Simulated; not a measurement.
**BaAlGeH: input, output and frames of a trajectory**

Computed with an electronic-structure code, DFT PBE, scalar-relativistic, plane waves, PAW. The runs took a 420 eV cutoff, a shifted (0.5, 0.5, 0.5 steps) 2×2×2 mesh and Fermi–Dirac smearing (0.22 eV). The mesh is coarse. No spin polarisation.

16 atoms, starting at 1.10 times the perfect crystal's volume (space group P3m1, the cell as given, not relaxed at this level); Langevin thermostat at 2600 K (friction 0.02 fs⁻¹), fixed cell; 42 steps of 0.5 fs. The run is short and not equilibrated.

The calculation finished and met its thresholds.

Command:
```bash
dft run input.yaml --threads 4 --pin off --max-ram 5120MiB --backend cpu --events-out ev --progress --plain --runs-dir out
```

Input:
```yaml
crystal:
  lattice:
    - [4.4850911254, 0.0, -5.384435019]
    - [4.4850911254, 0.0, 5.384435019]
    - [1.0e-10, -7.7684057057, 0.0]
  atoms:
    - { symbol: Ba, position: [0.5, 0.5, 0.0] }
    - { symbol: Ba, position: [0.25, 0.25, 0.5] }
    - { symbol: Ba, position: [0.0, 0.0, 0.0] }
    - { symbol: Ba, position: [0.75, 0.75, 0.5] }
    - { symbol: Al, position: [0.23025, 0.76975, 0.3333333333] }
    - { symbol: Al, position: [0.98025, 0.51975, 0.8333333333] }
    - { symbol: Al, position: [0.73025, 0.26975, 0.3333333333] }
    - { symbol: Al, position: [0.48025, 0.01975, 0.8333333333] }
    - { symbol: Ge, position: [0.02245, 0.47755, 0.1666666667] }
    - { symbol: Ge, position: [0.77245, 0.22755, 0.6666666667] }
    - { symbol: Ge, position: [0.52245, 0.97755, 0.1666666667] }
    - { symbol: Ge, position: [0.27245, 0.72755, 0.6666666667] }
    - { symbol: H, position: [0.06485, 0.93515, 0.3333333333] }
    - { symbol: H, position: [0.81485, 0.68515, 0.8333333333] }
    - { symbol: H, position: [0.56485, 0.43515, 0.3333333333] }
    - { symbol: H, position: [0.31485, 0.18515, 0.8333333333] }
basis:
  ecutwfc: 420
kpoints:
  mp_grid: { grid: [2, 2, 2], shift: [0.5, 0.5, 0.5] }
hamiltonian:
  xc: pbe
scf:
  occupations: { method: fermi_dirac, width: 0.2241 }
  lower_state_search: "off"
  convergence: { dr2_threshold: 1.0e-07 }
output:
  forces: true
  stress: true
md:
  timestep: 0.5
  n_steps: 42
  ensemble: nvt_langevin
  temperature: 2600.0
  initial_velocities: maxwell_boltzmann
  seed: 72710
  friction: 0.02
```

Output (its end):
```
...
md step    42: t =    21.00 fs T =  2198.0 K  F+E_penalty+E_count = -43197.57695438 eV  E_kin = 4.545743 eV  P_inst = -0.4263 GPa (7 SCF iters)
SCF converged after 7 iterations
Free energy (F): -43197.576954 eV
Harris-Foulkes:  -43197.576954 eV  (|F-HF|=3.06e-10)
Internal energy: -43197.108223 eV  (E = F + TS)
E sigma→0 (E₀):  -43197.342588 eV
Entropy (-TS):   -0.468732 eV (-29.296 meV/atom)
Fermi energy:    7.067844 eV
--- Per-component energies (eV) ---
  E_band       = -845.271412
  E_kinetic    = 1254.869533
  E_local      = -12360.554010  (includes V_loc(G=0)·N_el)
  E_nonlocal   = 1945.060072
  E_hartree    = 5340.943273
  E_xc         = -1165.658463
  E_vxc        = -958.269536  (∫ρ·V_xc dr)
  E_paw        = -30851.573234  (= ΣΔE_a)
  E_vpaw       = -1408.260300  (= ΣTr[D̂ρ^β])
  E_aug_tail   = -0.003350  (compensation charges beyond the density's cutoff)
  E_ewald      = -7360.192043
  E_smearing   = -0.468732  (= −TS)
  E_closure    = -0.000000  (closes the sum)
  Σ components = -43197.576954   (vs F -43197.576954, Δ=0.00e0)
--- Forces (eV/Å), atoms counted from 1 ---
  atom   1  Ba    -0.27437151     0.01189343     0.02667297
  atom   2  Ba     0.14285117    -0.09850381     0.18243495
  atom   3  Ba    -0.19625504     0.68922123     0.03790188
  atom   4  Ba     0.06844918     0.11464784    -0.00530660
  atom   5  Al    -0.09027922    -0.16374676    -0.68375746
  atom   6  Al     3.73354248    -2.49534018     0.72669089
  atom   7  Al     0.32265734     0.13825978    -0.87172075
  atom   8  Al    -0.68808841     0.52431852     1.11573082
  atom   9  Ge     0.28967508     0.13838902     0.42882526
  atom  10  Ge    -3.19646614     2.03982803    -1.01551469
  atom  11  Ge    -0.43795773    -1.02823981     0.32781099
  atom  12  Ge    -0.72844718     0.76789941     0.08748657
  atom  13  H      0.03128361    -0.56561695    -0.17357922
  atom  14  H      0.64212474     0.47993907    -0.16224758
  atom  15  H     -0.02584389     0.05623783     0.56241921
  atom  16  H      0.40713034    -0.60917581    -0.58383507
  max |Σ_I F_I| component: 1.22e-5 eV/Å
--- Stress (GPa, compression-positive) ---
       -0.754254      -0.927014       1.042167
       -0.927015      -2.300224      -0.414881
        1.042167      -0.414881      -2.106558
  P = ⅓ Tr σ = -1.7203 GPa (-17.203 kbar)
--- MD trajectory: 42 steps, t = 0.0 → 21.0 fs ---
  final state: T = 2198.0 K   F+E_penalty+E_count = -43197.57695438 eV   E_kin = 4.545743 eV
```

Frames along the run (Å, eV/Å; dE is the potential energy from the first frame):

```xyz
16
Lattice="4.485 0.000 -5.384 4.485 0.000 5.384 0.000 -7.768 0.000" Properties=species:S:1:pos:R:3:forces:R:3 pbc="T T T" time_fs=0.00 dE_eV=0.0000 T_K=2438
Ba    4.485    0.000    0.000    0.000    0.064    0.076
Ba    2.243   -3.884    0.000    0.000    0.065    0.076
Ba    0.000    0.000    0.000    0.000    0.064    0.076
Ba    6.728   -3.884    0.000    0.000    0.065    0.076
Al    4.485   -2.589    2.905    0.000    0.039    0.162
Al    6.728   -6.474   -2.480    0.000    0.039    0.162
Al    4.485   -2.589   -2.480    0.000    0.039    0.162
Al    2.243   -6.474   -2.480    0.000    0.039    0.162
Ge    2.243   -1.295    2.450    0.000   -0.078   -0.089
Ge    4.485   -5.179   -2.934    0.000   -0.078   -0.089
Ge    6.728   -1.295    2.450    0.000   -0.078   -0.089
Ge    4.485   -5.179    2.450    0.000   -0.078   -0.089
H     4.485   -2.589    4.686    0.000   -0.025   -0.149
H     6.728   -6.474   -0.698    0.000   -0.025   -0.149
H     4.485   -2.589   -0.698    0.000   -0.025   -0.149
H     2.243   -6.474   -0.698    0.000   -0.025   -0.149
16
Lattice="4.485 0.000 -5.384 4.485 0.000 5.384 0.000 -7.768 0.000" Properties=species:S:1:pos:R:3:forces:R:3 pbc="T T T" time_fs=1.50 dE_eV=0.1461 T_K=2204
Ba    4.476   -0.002    0.004    0.021    0.210    0.102
Ba    2.238   -3.880   -0.005   -0.015    0.124    0.092
Ba    0.007   -0.002   -0.006   -0.044    0.025    0.072
Ba    6.727   -3.878    0.007   -0.110   -0.019    0.083
Al    4.490   -2.596    2.906   -0.133    0.042    0.452
Al    6.701   -6.458   -2.468    0.246   -0.099    0.204
Al    4.488   -2.582   -2.478    0.014    0.048    0.223
Al    2.256   -6.468   -2.480   -0.043   -0.008   -0.411
Ge    2.237   -1.300    2.447    0.068    0.010   -0.118
Ge    4.496   -5.188   -2.937   -0.076    0.077   -0.022
Ge    6.727   -1.292    2.445   -0.050   -0.127   -0.003
Ge    4.497   -5.186    2.457   -0.153    0.016   -0.130
H     4.333   -2.596    4.823    0.392    0.038   -0.594
H     6.790   -6.485   -0.679   -0.155    0.004   -0.204
H     4.536   -2.475   -0.673   -0.112   -0.299   -0.279
H     2.163   -6.457   -0.814    0.149   -0.043    0.533
16
Lattice="4.485 0.000 -5.384 4.485 0.000 5.384 0.000 -7.768 0.000" Properties=species:S:1:pos:R:3:forces:R:3 pbc="T T T" time_fs=3.00 dE_eV=0.4944 T_K=2098
Ba    4.466   -0.003    0.008    0.043    0.362    0.140
Ba    2.233   -3.874   -0.010   -0.033    0.153    0.120
Ba    0.014   -0.006   -0.013   -0.074    0.013    0.069
Ba    6.726   -3.871    0.014   -0.302   -0.170    0.107
Al    4.494   -2.605    2.908   -0.242    0.076    0.458
Al    6.675   -6.442   -2.457    0.490   -0.240    0.182
Al    4.489   -2.577   -2.473    0.043    0.073    0.244
Al    2.266   -6.465   -2.484    0.024   -0.048   -1.185
Ge    2.232   -1.304    2.440    0.126    0.074   -0.132
Ge    4.508   -5.194   -2.942   -0.202    0.210    0.014
Ge    6.727   -1.287    2.439   -0.089   -0.174    0.082
Ge    4.508   -5.190    2.462   -0.297    0.103   -0.158
H     4.196   -2.590    4.949    0.810    0.152   -0.764
H     6.830   -6.487   -0.679   -0.253    0.022   -0.185
H     4.590   -2.384   -0.655   -0.210   -0.553   -0.394
H     2.104   -6.431   -0.912    0.165   -0.055    1.401
16
Lattice="4.485 0.000 -5.384 4.485 0.000 5.384 0.000 -7.768 0.000" Properties=species:S:1:pos:R:3:forces:R:3 pbc="T T T" time_fs=5.00 dE_eV=0.9677 T_K=1789
Ba    4.453   -0.005    0.012    0.049    0.569    0.194
Ba    2.224   -3.864   -0.014   -0.018    0.158    0.153
Ba    0.020   -0.013   -0.020   -0.081    0.016    0.056
Ba    6.727   -3.863    0.021   -0.621   -0.405    0.132
Al    4.501   -2.618    2.912   -0.321    0.127    0.286
Al    6.637   -6.421   -2.441    0.866   -0.454    0.206
Al    4.492   -2.574   -2.471    0.058    0.126    0.295
Al    2.281   -6.462   -2.495    0.071   -0.088   -1.369
Ge    2.228   -1.309    2.432    0.183    0.138   -0.106
Ge    4.526   -5.204   -2.949   -0.428    0.405    0.032
Ge    6.726   -1.276    2.430   -0.103   -0.253    0.193
Ge    4.523   -5.197    2.470   -0.457    0.203   -0.159
H     4.058   -2.575    5.099    1.277    0.363   -0.774
H     6.872   -6.483   -0.666   -0.360    0.037   -0.224
H     4.638   -2.295   -0.616   -0.278   -0.862   -0.582
H     2.071   -6.388   -0.952    0.163   -0.081    1.666
16
Lattice="4.485 0.000 -5.384 4.485 0.000 5.384 0.000 -7.768 0.000" Properties=species:S:1:pos:R:3:forces:R:3 pbc="T T T" time_fs=6.50 dE_eV=1.2028 T_K=1569
Ba    4.444   -0.008    0.013    0.035    0.725    0.234
Ba    2.216   -3.857   -0.016    0.010    0.153    0.172
Ba    0.024   -0.018   -0.025   -0.071    0.038    0.045
Ba    6.726   -3.859    0.027   -0.750   -0.500    0.113
Al    4.504   -2.623    2.918   -0.332    0.146    0.135
Al    6.609   -6.411   -2.428    1.157   -0.604    0.217
Al    4.490   -2.570   -2.473    0.077    0.149    0.335
Al    2.296   -6.459   -2.509   -0.001   -0.089   -0.895
Ge    2.224   -1.311    2.426    0.213    0.150   -0.067
Ge    4.540   -5.212   -2.950   -0.617    0.561    0.020
Ge    6.725   -1.269    2.422   -0.109   -0.291    0.263
Ge    4.535   -5.202    2.474   -0.555    0.269   -0.143
H     4.008   -2.552    5.197    1.421    0.426   -0.708
H     6.893   -6.490   -0.659   -0.422    0.068   -0.235
H     4.655   -2.250   -0.576   -0.295   -1.066   -0.713
H     2.059   -6.361   -0.933    0.239   -0.133    1.228
16
Lattice="4.485 0.000 -5.384 4.485 0.000 5.384 0.000 -7.768 0.000" Properties=species:S:1:pos:R:3:forces:R:3 pbc="T T T" time_fs=8.00 dE_eV=1.3954 T_K=1740
Ba    4.435   -0.010    0.014    0.014    0.808    0.262
Ba    2.207   -3.849   -0.018    0.028    0.160    0.190
Ba    0.028   -0.021   -0.031   -0.075    0.037    0.040
Ba    6.725   -3.857    0.034   -0.845   -0.575    0.072
Al    4.503   -2.629    2.924   -0.311    0.167   -0.018
Al    6.576   -6.400   -2.422    1.510   -0.807    0.198
Al    4.485   -2.568   -2.477    0.091    0.156    0.305
Al    2.308   -6.455   -2.525   -0.097   -0.068   -0.224
Ge    2.219   -1.313    2.422    0.246    0.153   -0.042
Ge    4.553   -5.221   -2.953   -0.900    0.744   -0.012
Ge    6.725   -1.262    2.416   -0.150   -0.315    0.317
Ge    4.547   -5.208    2.477   -0.649    0.334   -0.139
H     3.973   -2.538    5.301    1.509    0.481   -0.609
H     6.907   -6.516   -0.680   -0.467    0.133   -0.162
H     4.653   -2.224   -0.579   -0.284   -1.180   -0.739
H     2.031   -6.322   -0.884    0.380   -0.230    0.559
16
Lattice="4.485 0.000 -5.384 4.485 0.000 5.384 0.000 -7.768 0.000" Properties=species:S:1:pos:R:3:forces:R:3 pbc="T T T" time_fs=9.50 dE_eV=1.5600 T_K=1698
Ba    4.427   -0.010    0.014    0.002    0.761    0.268
Ba    2.199   -3.842   -0.021    0.037    0.174    0.212
Ba    0.032   -0.024   -0.036   -0.085    0.053    0.043
Ba    6.723   -3.855    0.042   -0.801   -0.570    0.016
Al    4.501   -2.635    2.928   -0.284    0.201   -0.161
Al    6.543   -6.389   -2.420    1.873   -1.039    0.065
Al    4.479   -2.566   -2.480    0.115    0.146    0.209
Al    2.317   -6.458   -2.539   -0.166   -0.006    0.274
Ge    2.214   -1.315    2.420    0.275    0.136   -0.037
Ge    4.566   -5.229   -2.958   -1.265    0.946   -0.065
Ge    6.726   -1.254    2.410   -0.207   -0.356    0.356
Ge    4.558   -5.214    2.481   -0.722    0.394   -0.145
H     3.956   -2.505    5.412    1.455    0.408   -0.492
H     6.917   -6.560   -0.738   -0.474    0.209    0.080
H     4.643   -2.228   -0.616   -0.278   -1.133   -0.666
H     1.997   -6.289   -0.827    0.522   -0.324    0.043
16
Lattice="4.485 0.000 -5.384 4.485 0.000 5.384 0.000 -7.768 0.000" Properties=species:S:1:pos:R:3:forces:R:3 pbc="T T T" time_fs=11.50 dE_eV=1.7111 T_K=1762
Ba    4.417   -0.013    0.016    0.006    0.538    0.238
Ba    2.191   -3.835   -0.027    0.039    0.180    0.247
Ba    0.039   -0.028   -0.044   -0.133    0.128    0.045
Ba    6.721   -3.854    0.053   -0.577   -0.424   -0.027
Al    4.502   -2.636    2.937   -0.290    0.192   -0.293
Al    6.504   -6.367   -2.412    2.320   -1.343   -0.156
Al    4.469   -2.564   -2.485    0.142    0.073   -0.113
Al    2.342   -6.469   -2.558   -0.329    0.137    0.684
Ge    2.208   -1.315    2.419    0.318    0.137   -0.029
Ge    4.580   -5.237   -2.964   -1.751    1.216   -0.174
Ge    6.724   -1.239    2.404   -0.239   -0.442    0.380
Ge    4.570   -5.224    2.486   -0.738    0.459   -0.158
H     3.982   -2.462    5.521    1.217    0.157   -0.402
H     6.914   -6.577   -0.800   -0.402    0.206    0.445
H     4.637   -2.295   -0.720   -0.289   -0.788   -0.281
H     1.941   -6.251   -0.745    0.707   -0.425   -0.407
16
Lattice="4.485 0.000 -5.384 4.485 0.000 5.384 0.000 -7.768 0.000" Properties=species:S:1:pos:R:3:forces:R:3 pbc="T T T" time_fs=13.00 dE_eV=1.8642 T_K=1923
Ba    4.412   -0.018    0.017    0.004    0.419    0.217
Ba    2.185   -3.829   -0.033    0.038    0.171    0.274
Ba    0.043   -0.033   -0.051   -0.170    0.227    0.045
Ba    6.719   -3.852    0.061   -0.389   -0.276   -0.038
Al    4.502   -2.631    2.947   -0.294    0.152   -0.382
Al    6.483   -6.355   -2.402    2.614   -1.546   -0.244
Al    4.458   -2.565   -2.490    0.139   -0.012   -0.647
Al    2.365   -6.476   -2.573   -0.445    0.219    0.820
Ge    2.203   -1.316    2.416    0.356    0.154    0.004
Ge    4.591   -5.243   -2.969   -2.078    1.406   -0.276
Ge    6.724   -1.228    2.402   -0.270   -0.503    0.378
Ge    4.578   -5.234    2.490   -0.727    0.518   -0.159
H     4.026   -2.432    5.590    0.992   -0.078   -0.369
H     6.900   -6.563   -0.813   -0.333    0.166    0.612
H     4.622   -2.343   -0.822   -0.243   -0.547    0.329
H     1.905   -6.228   -0.689    0.804   -0.472   -0.566
16
Lattice="4.485 0.000 -5.384 4.485 0.000 5.384 0.000 -7.768 0.000" Properties=species:S:1:pos:R:3:forces:R:3 pbc="T T T" time_fs=14.50 dE_eV=2.0918 T_K=1928
Ba    4.406   -0.023    0.018    0.005    0.348    0.186
Ba    2.180   -3.822   -0.039    0.038    0.175    0.293
Ba    0.049   -0.040   -0.059   -0.197    0.380    0.036
Ba    6.718   -3.851    0.070   -0.217   -0.135   -0.036
Al    4.501   -2.623    2.957   -0.289    0.093   -0.460
Al    6.466   -6.342   -2.393    2.934   -1.757   -0.175
Al    4.451   -2.570   -2.496    0.084   -0.116   -1.637
Al    2.391   -6.482   -2.591   -0.543    0.289    0.882
Ge    2.200   -1.317    2.413    0.389    0.170    0.046
Ge    4.602   -5.249   -2.971   -2.387    1.602   -0.410
Ge    6.727   -1.219    2.401   -0.302   -0.564    0.366
Ge    4.584   -5.246    2.492   -0.716    0.576   -0.132
H     4.084   -2.403    5.651    0.769   -0.317   -0.351
H     6.852   -6.551   -0.797   -0.246    0.131    0.619
H     4.601   -2.383   -0.935   -0.136   -0.321    1.406
H     1.899   -6.200   -0.636    0.814   -0.554   -0.632
16
Lattice="4.485 0.000 -5.384 4.485 0.000 5.384 0.000 -7.768 0.000" Properties=species:S:1:pos:R:3:forces:R:3 pbc="T T T" time_fs=16.00 dE_eV=2.3595 T_K=1812
Ba    4.401   -0.026    0.021   -0.001    0.291    0.139
Ba    2.177   -3.814   -0.044    0.041    0.143    0.286
Ba    0.057   -0.046   -0.067   -0.219    0.533    0.027
Ba    6.716   -3.851    0.080   -0.070   -0.016   -0.031
Al    4.494   -2.611    2.965   -0.251    0.028   -0.519
Al    6.452   -6.333   -2.388    3.217   -1.940   -0.025
Al    4.449   -2.576   -2.508    0.010   -0.215   -2.985
Al    2.413   -6.490   -2.609   -0.596    0.363    0.914
Ge    2.197   -1.319    2.408    0.415    0.183    0.099
Ge    4.611   -5.253   -2.972   -2.651    1.756   -0.556
Ge    6.733   -1.208    2.400   -0.347   -0.654    0.336
Ge    4.590   -5.258    2.493   -0.717    0.626   -0.087
H     4.168   -2.387    5.697    0.547   -0.518   -0.347
H     6.777   -6.557   -0.768   -0.141    0.120    0.533
H     4.564   -2.433   -1.036   -0.012   -0.109    2.856
H     1.921   -6.192   -0.599    0.774   -0.591   -0.640
16
Lattice="4.485 0.000 -5.384 4.485 0.000 5.384 0.000 -7.768 0.000" Properties=species:S:1:pos:R:3:forces:R:3 pbc="T T T" time_fs=18.00 dE_eV=2.4511 T_K=1883
Ba    4.393   -0.030    0.026   -0.032    0.234    0.088
Ba    2.171   -3.804   -0.049    0.074    0.078    0.254
Ba    0.066   -0.051   -0.078   -0.230    0.722    0.008
Ba    6.716   -3.854    0.091    0.063    0.098   -0.019
Al    4.486   -2.595    2.968   -0.194   -0.056   -0.583
Al    6.440   -6.320   -2.381    3.537   -2.175    0.210
Al    4.441   -2.593   -2.532    0.108   -0.070   -3.016
Al    2.444   -6.498   -2.628   -0.684    0.441    0.965
Ge    2.195   -1.322    2.398    0.390    0.175    0.206
Ge    4.622   -5.258   -2.973   -2.951    1.936   -0.764
Ge    6.739   -1.194    2.396   -0.384   -0.798    0.313
Ge    4.594   -5.276    2.492   -0.721    0.693   -0.026
H     4.286   -2.356    5.769    0.279   -0.748   -0.296
H     6.645   -6.592   -0.729    0.066    0.159    0.371
H     4.522   -2.509   -1.054   -0.017   -0.085    2.907
H     1.970   -6.195   -0.601    0.697   -0.605   -0.619
16
Lattice="4.485 0.000 -5.384 4.485 0.000 5.384 0.000 -7.768 0.000" Properties=species:S:1:pos:R:3:forces:R:3 pbc="T T T" time_fs=19.50 dE_eV=2.3546 T_K=2003
Ba    4.387   -0.034    0.033   -0.108    0.158    0.050
Ba    2.164   -3.796   -0.050    0.111    0.005    0.220
Ba    0.072   -0.055   -0.087   -0.213    0.744    0.013
Ba    6.716   -3.856    0.098    0.085    0.117   -0.012
Al    4.477   -2.585    2.967   -0.137   -0.113   -0.630
Al    6.436   -6.314   -2.377    3.697   -2.342    0.446
Al    4.434   -2.607   -2.551    0.224    0.090   -2.039
Al    2.464   -6.502   -2.641   -0.713    0.490    1.030
Ge    2.197   -1.326    2.389    0.336    0.156    0.307
Ge    4.632   -5.262   -2.975   -3.114    2.023   -0.910
Ge    6.744   -1.184    2.393   -0.404   -0.919    0.318
Ge    4.596   -5.290    2.491   -0.722    0.730    0.030
H     4.358   -2.367    5.844    0.152   -0.717   -0.239
H     6.537   -6.651   -0.697    0.287    0.273    0.156
H     4.498   -2.594   -1.001   -0.055   -0.077    1.862
H     2.043   -6.202   -0.610    0.573   -0.618   -0.603
16
Lattice="4.485 0.000 -5.384 4.485 0.000 5.384 0.000 -7.768 0.000" Properties=species:S:1:pos:R:3:forces:R:3 pbc="T T T" time_fs=21.00 dE_eV=2.2968 T_K=2198
Ba    4.381   -0.037    0.041   -0.274    0.012    0.027
Ba    2.158   -3.790   -0.049    0.143   -0.099    0.182
Ba    0.079   -0.059   -0.094   -0.196    0.689    0.038
Ba    6.716   -3.857    0.104    0.068    0.115   -0.005
Al    4.470   -2.575    2.966   -0.090   -0.164   -0.684
Al    6.438   -6.304   -2.376    3.734   -2.495    0.727
Al    4.426   -2.620   -2.574    0.323    0.138   -0.872
Al    2.475   -6.504   -2.654   -0.688    0.524    1.116
Ge    2.196   -1.330    2.379    0.290    0.138    0.429
Ge    4.639   -5.263   -2.978   -3.196    2.040   -1.016
Ge    6.751   -1.176    2.392   -0.438   -1.028    0.328
Ge    4.595   -5.303    2.490   -0.728    0.768    0.087
H     4.424   -2.402    5.937    0.031   -0.566   -0.174
H     6.415   -6.728   -0.660    0.642    0.480   -0.162
H     4.456   -2.693   -0.895   -0.026    0.056    0.562
H     2.136   -6.215   -0.636    0.407   -0.609   -0.584
```

Wall time of the runs with 16 atoms in the input: PBE single point, 2.5 s; PBE dynamics run, 72 s. They ran on 4 threads (processor not recorded). The times give a sense of scale, and aren't a controlled comparison. The program was a development build.
